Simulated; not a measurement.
# SrCo2As2 (I4/mmm): band structure with BLYP

Aim: the band structure of SrCo2As2 with BLYP.

Program: an electronic-structure code. These are calculated values, not measurements. Logs are shortened: lines on timing, memory, paths and dates and some standing lists are left out, and cuts for length are marked.

### Step 1. Starting point

Symmetry: I4/mmm, No. 139, tetragonal system. Conventional cell: a = 3.982 Å, b = 3.982 Å, c = 11.449 Å, α = 90.00°, β = 90.00°, γ = 90.00°. Sr (site symmetry 4/mmm) is surrounded by 8 As at 3.29 Å and 8 Co at 3.49 Å. As (site symmetry 4mm) is surrounded by 4 Co at 2.30 Å. Around Co (site symmetry -4m2) lie 4 As at 2.30 Å.

The cell is a database's computed one.

### Step 2. Band structure, BLYP, collinear spin, ferromagnetic start

input.yaml

```yaml
crystal:
  lattice:
    - [-1.9907572976, 1.9907572976, 5.7243631815]
    - [1.9907572976, -1.9907572976, 5.7243631815]
    - [1.9907572976, 1.9907572976, -5.7243631815]
  atoms:
    - { symbol: Sr, position: [0.0, 0.0, 0.0] }
    - { symbol: As, position: [0.64864529, 0.64864529, 0.0] }
    - { symbol: As, position: [0.35135471, 0.35135471, 0.0] }
    - { symbol: Co, position: [0.25, 0.75, 0.5], spin: 2.0 }
    - { symbol: Co, position: [0.75, 0.25, 0.5], spin: 2.0 }
hamiltonian:
  xc: blyp
  pseudopotentials: { kind: paw }
magnetization:
  spin_polarized: true
kpoints:
  mp_grid: { grid: [9, 9, 9] }
  band_path:
    path:
      - [[0.0, 0.0, 0.0], [-0.5, 0.5, 0.0], [-0.5, 0.5, -0.0604717139], [-0.280235857, 0.280235857, -0.280235857], [0.0, 0.0, 0.0], [0.5, 0.5, -0.5], [0.280235857, 0.719764143, -0.719764143], [0.0, 0.5, -0.5], [-0.25, 0.75, -0.25], [0.0604717139, 0.9395282861, -0.5], [0.5, 0.5, -0.5]]
      - [[-0.5, 0.5, 0.0], [-0.25, 0.75, -0.25]]
    npoints: 14
scf:
  occupations: { method: fermi_dirac, width: 0.05 }
  n_extra_bands: 12
output:
  forces: true
  stress: true
  eigenvalues: true
  fatbands: true
```

Potentials or basis: built-in PAW.

Run with:

```bash
dft run input.yaml --threads 2 --pin off --max-ram 5632MiB --backend cpu --events-out ev --progress --plain --runs-dir out
```

Standard output:

```text
Warning: RAYON_NUM_THREADS=2 ignored (pool sized by the plan → 2); use --threads N
basis.fft_grid_basis auto: the FFT boxes are laid along the combinations [[1, 0, 1], [0, 1, 1], [0, 0, 1]] of the cell's own vectors, 3.982, 3.982 and 6.379 Å long. The dense box has 27×27×45 points. Along the cell's own vectors, as sized, it would have 45×45×45, 2.78 times as many. Of the 16 symmetry operations that the crystal satisfies within crystal.symmetry.tolerance (time reversal apart; of a slab, those that keep its plane) the dense box along the cell's own vectors carries 16, and the one as laid loses 12 of those. basis.fft_grid_basis: typed keeps the cell's own vectors: state it where this run's energies or levels are differenced outside the engine with another run's, or held beside a run that keeps those vectors.
scf.n_extra_bands = 12 over 37 filled bands (N_el = 74.0): the run solves 49 bands
Engine: dft, x86_64-unknown-linux-gnu
Pseudopotentials: kind: paw
Pseudopotential: Sr, paw, valence charge 10, recommended cutoff 420 eV (normal), Sr.paw
Pseudopotential: As, paw, valence charge 15, recommended cutoff 420 eV (normal), As.paw
Pseudopotential: Co, paw, valence charge 17, recommended cutoff 420 eV (normal), Co.paw
Functional definition: BLYP
  parameter beta = 0.0042
  parameter a = 0.04918
  parameter b = 0.132
  parameter c = 0.2533
  parameter d = 0.349
  exchange = b88_x(beta = beta)
  correlation = lyp_c(a = a, b = b, c = c, d = d)
Crystal: 5 atoms, lattice volume = 90.745 Å³
Basis set: ecut = 420 eV, 1807 PW (Γ), FFT grids on a1+a3, a2+a3, a3, exchange–correlation on 54×54×90 points (8 copies of the dense FFT grid, shifted against one another)
Bands: 49, of which v1, the nominal top of the filled ones, is band 37 counted from 1 (36 counted from 0)
Symmetry: 16 space group operations
Space group: I4/mmm (ITA 139), of the structure as read, at distance tolerance 4.5e-5 Å
Magnetic group: BNS 139.531 (UNI 1191), of the structure as read, at distance tolerance 4.5e-5 Å
k-points: 75 of 729
Non-local potential: Sr, projectors of the file, l = 0: 3, l = 1: 2, l = 2: 2
Non-local potential: As, projectors of the file, l = 0: 2, l = 1: 2, l = 2: 3, l = 3: 1
Non-local potential: Co, projectors of the file, l = 0: 3, l = 1: 2, l = 2: 3, l = 3: 1
PAW form: soft (Blöchl's): semilocal exchange-correlation on the pseudo side does not see the compensation charge
PAW frozen core: Sr, regenerated for the run's functional, and the local potential with it (the file was generated under x = pbe(κ = 0.804, μ = 0.2195149727645171), c = pbe(β = 0.06672455060314922))
[... 28 lines left out ...]
NSCF: frozen V_eff on 156 k-points
SCF converged after 15 iterations
Magnetization: 1.0894 μB (37.5447 up, 36.4553 down)
Absolute magnetization: 1.1837 μB (∫|ρ↑−ρ↓|, with the PAW one-centre terms)
Spin contamination: 0.0338 ħ² per cell (⟨S²⟩ above its minimum at these occupations)
Per-site moments (μB) at R_I (Å): [(0.010442556321350018, 1.3570152833798828), (0.0014645522085009305, 0.9505061442373718), (0.0014645522085007996, 0.9505061442373719), (0.5317136758737045, 0.9505061442373718), (0.5317136758737041, 0.9505061442373718)]
Free energy (F): -23561.418497 eV
Harris-Foulkes:  -23561.418497 eV  (|F-HF|=2.95e-10)
Internal energy: -23561.391947 eV  (E = F + TS)
E sigma→0 (E₀):  -23561.405222 eV
Entropy (-TS):   -0.026550 eV (-5.310 meV/atom)
Fermi energy:    13.530255 eV
--- Per-component energies (eV) ---
  E_band       = -1080.335735
  E_kinetic    = 1370.950933
  E_local      = -13076.470670  (includes V_loc(G=0)·N_el)
  E_nonlocal   = -224.802910
  E_hartree    = 6071.291081
  E_xc         = -644.900117
  E_vxc        = -722.217452  (∫ρ·V_xc dr)
  E_paw        = -9465.536861  (= ΣΔE_a)
  E_vpaw       = -570.376488  (= ΣTr[D̂ρ^β])
  E_aug_tail   = 0.000197  (compensation charges beyond the density's cutoff)
  E_ewald      = -7592.403884
  E_core_change = 0.480283  (= ΣΔE_core)
  E_smearing   = -0.026550  (= −TS)
  E_closure    = -0.000000  (closes the sum)
  Σ components = -23561.418497   (vs F -23561.418497, Δ=0.00e0)
--- Forces (eV/Å), atoms counted from 1 ---
  atom   1  Sr    -0.00000000     0.00000000     0.00000000
  atom   2  As     0.00000000    -0.00000000    -0.79292161
  atom   3  As     0.00000000    -0.00000000     0.79292161
  atom   4  Co    -0.00000000     0.00000000     0.00000000
  atom   5  Co     0.00000000    -0.00000000     0.00000000
  max |Σ_I F_I| component: 1.11e-16 eV/Å
--- Stress (GPa, compression-positive) ---
        7.576680       0.000000       0.000000
        0.000000       7.576680       0.000000
        0.000000       0.000000       7.359439
  P = ⅓ Tr σ = 7.5043 GPa (75.043 kbar)
--- Band table (eV; the first three rows and the last of 150) ---
  k-point 0 ↑: bands = ["-81.3945", "-81.3869", "-44.9435", "-44.9435", "-44.8997", "-44.8997", "-44.5732", "-44.5639", "-22.3495", "-22.1883", "-22.1883", "-22.1876", "-22.1876", "-22.1819", "-22.1786", "-22.1752", "-22.1729", "-22.1595", "-22.1568", "-4.3685", "-4.3154", "-4.3154", "0.5458", "2.5710", "7.9232", "9.6663", "9.7785", "9.7785", "10.3205", "10.3205", "10.3445", "12.0114", "12.2162", "12.3721", "12.6438", "12.6438", "12.6683", "14.3446", "15.4556", "15.4556", "16.1906", "16.8131", "17.4484", "17.9831", "18.2727", "18.3249", "18.9561", "18.9561", "22.1032"]
  k-point 1 ↑: bands = ["-81.3941", "-81.3873", "-44.9442", "-44.9379", "-44.9055", "-44.8992", "-44.5726", "-44.5644", "-22.3474", "-22.1886", "-22.1882", "-22.1877", "-22.1871", "-22.1819", "-22.1784", "-22.1747", "-22.1728", "-22.1593", "-22.1570", "-4.3565", "-4.3526", "-4.3391", "0.7275", "2.5449", "8.1106", "9.4512", "9.7635", "9.8149", "9.8590", "10.3611", "10.4717", "11.9751", "12.2252", "12.2625", "12.2973", "12.4927", "12.9586", "13.9911", "14.5658", "16.1029", "16.4343", "16.9621", "17.9773", "18.2691", "18.3813", "18.6819", "18.8734", "19.5683", "21.0907"]
  k-point 2 ↑: bands = ["-81.3929", "-81.3885", "-44.9458", "-44.9238", "-44.9201", "-44.8980", "-44.5712", "-44.5657", "-22.3419", "-22.1895", "-22.1880", "-22.1879", "-22.1871", "-22.1820", "-22.1782", "-22.1737", "-22.1724", "-22.1581", "-22.1574", "-4.4294", "-4.3987", "-4.3287", "1.1885", "2.5019", "8.2377", "8.9307", "9.1903", "9.9107", "10.0425", "10.3800", "10.6865", "11.7769", "12.0509", "12.1090", "12.1631", "12.1656", "13.0637", "13.5238", "13.9125", "15.7781", "17.1205", "17.2257", "17.4268", "17.9218", "18.6178", "18.7219", "20.3211", "20.5817", "21.3817"]
  k-point 74 ↓: bands = ["-80.7571", "-80.7499", "-44.2539", "-44.2538", "-44.2116", "-44.2115", "-44.0988", "-44.0898", "-22.3434", "-22.1894", "-22.1891", "-22.1867", "-22.1865", "-22.1836", "-22.1788", "-22.1727", "-22.1703", "-22.1582", "-22.1559", "-4.3898", "-4.3408", "-4.3040", "1.0817", "1.9857", "8.5469", "9.5861", "9.9333", "10.1404", "10.1567", "10.3662", "11.2034", "12.2090", "12.6118", "12.8063", "13.0040", "13.6862", "13.7031", "13.8297", "15.1871", "15.5748", "15.8670", "16.6521", "17.8391", "17.8820", "18.0181", "18.5806", "19.4487", "19.6911", "20.1237"]
```

bands.tsv:

```text
[... 178 lines left out ...]
```

Wall time 30 s (2 threads of Intel Xeon 6975P-C (Granite Rapids), shared host); peak memory 0.85 GiB.

What came out:

| Property | Result |
| --- | --- |
| Free energy | -23561.4185 eV |
| Pressure | 7.5 GPa |
| Largest force | 0.793 eV/Å |
| Band gap on the k mesh | none (metal or under the smearing width) |
| Net moment | 1.09 μB per cell |
| Absolute moment | 1.18 μB per cell |
| Site moments | Sr +0.01; As +0.00; Co +0.53 μB |

Forces in eV/Å, atoms in the order of the input:
```
Sr   0.000  0.000  0.000
As   0.000  0.000 -0.793
As   0.000  0.000  0.793
Co   0.000  0.000  0.000
Co   0.000  0.000  0.000
```

Levels at the corners of the path, in eV from the Fermi level:
Spin up:
```csv
point,band 35,band 36,band 37,band 38,band 39,band 40,band 41,band 42
Γ,-0.89,-0.89,-0.86,0.81,1.93,1.93,2.66,3.28
X,-1.26,-1.25,-1.15,-0.99,-0.47,-0.47,3.47,4.63
Y,-1.26,-1.08,-1.04,-1.01,-0.47,-0.32,3.58,4.45
S,-1.62,-0.96,0.14,0.36,1.54,1.58,2.20,3.04
Γ,-0.89,-0.89,-0.86,0.81,1.93,1.93,2.66,3.28
Z,-0.74,-0.74,-0.14,-0.11,1.26,2.11,2.11,2.67
S1,-1.62,-0.96,0.14,0.36,1.54,1.58,2.20,3.04
N,-1.49,-1.28,0.44,0.59,0.73,1.31,2.87,3.33
P,-1.25,-1.25,-1.25,-1.00,-0.47,-0.47,4.09,4.69
Y1,-1.26,-1.08,-1.04,-1.01,-0.47,-0.32,3.58,4.45
Z,-0.74,-0.74,-0.14,-0.11,1.26,2.11,2.11,2.67
X,-1.26,-1.25,-1.15,-0.99,-0.47,-0.47,3.47,4.63
P,-1.25,-1.25,-1.25,-1.00,-0.47,-0.47,4.09,4.69
```
Spin down:
```tsv
point	band 33	band 34	band 35	band 36	band 37	band 38	band 39	band 40
Γ	-0.89	-0.86	-0.57	-0.57	0.19	0.84	2.13	2.13
X	-1.69	-1.14	-0.95	-0.87	-0.86	-0.85	0.35	0.36
Y	-1.67	-1.21	-0.88	-0.87	-0.78	-0.73	0.35	0.43
S	-1.44	-1.31	-1.22	-0.60	0.38	0.76	1.79	1.88
Γ	-0.89	-0.86	-0.57	-0.57	0.19	0.84	2.13	2.13
Z	-0.86	-0.43	-0.43	-0.08	0.19	0.22	1.46	2.32
S1	-1.44	-1.31	-1.22	-0.60	0.38	0.76	1.79	1.88
N	-1.52	-1.48	-1.05	-0.95	0.79	0.80	0.97	1.70
P	-1.71	-1.04	-1.04	-0.87	-0.87	-0.85	0.36	0.36
Y1	-1.67	-1.21	-0.88	-0.87	-0.78	-0.73	0.35	0.43
Z	-0.86	-0.43	-0.43	-0.08	0.19	0.22	1.46	2.32
X	-1.69	-1.14	-0.95	-0.87	-0.86	-0.85	0.35	0.36
P	-1.71	-1.04	-1.04	-0.87	-0.87	-0.85	0.36	0.36
```

Caveat: the PAW data sets come from PBE, with cores solved anew for the run's functional, which leaves a small shift of forces and pressure.
